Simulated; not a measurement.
Relaxing gold (fcc)

Level of theory: DFT, revPBE, plane waves (420 eV) with PAW, scalar-relativistic. (PAW data from PBE, frozen cores regenerated.)

k-point mesh 13×13×13, Fermi-Dirac smearing 0.1 eV, no spin polarisation. Cell and atoms relax.

Starting structure:

```
Au
1.0
     0.00000    2.03912    2.03912
     2.03912    0.00000    2.03912
     2.03912    2.03912    0.00000
Au
1
Direct
  0.00000 0.00000 0.00000
```

**Question.** What cell does the relaxation end in?

**Answer.** Fm-3m with a = 4.185 Å; 18.33 Å³ per atom against 16.96 at the start (8.1 %).

**Question.** How much energy does the relaxation gain?

**Answer.** 48.2 meV per atom.

Path of the relaxation (the plane waves are chosen anew near the end, which can shift the energy a little):

| step | E − E(final) (meV/atom) | V (Å³/atom) | P (GPa) | max force (eV/Å) |
| --- | --- | --- | --- | --- |
| 0 | 48.19 | 16.957 | 12.34 | 0.000 |
| 1 | 28.14 | 19.560 | -6.62 | 0.000 |
| 2 | 1.59 | 18.565 | -1.50 | 0.000 |
| 3 | 0.41 | 18.338 | -0.03 | 0.000 |
| 4 | 0.00 | 18.338 | -0.05 | 0.000 |
| 5 | -0.01 | 18.331 | 0.00 | 0.000 |
| 6 | 0.00 | 18.331 | 0.00 | 0.000 |

Timing: a run of the revPBE relaxation behind this took 1.7 s (wall time) on 4 threads (processor not recorded). The program was a development build.
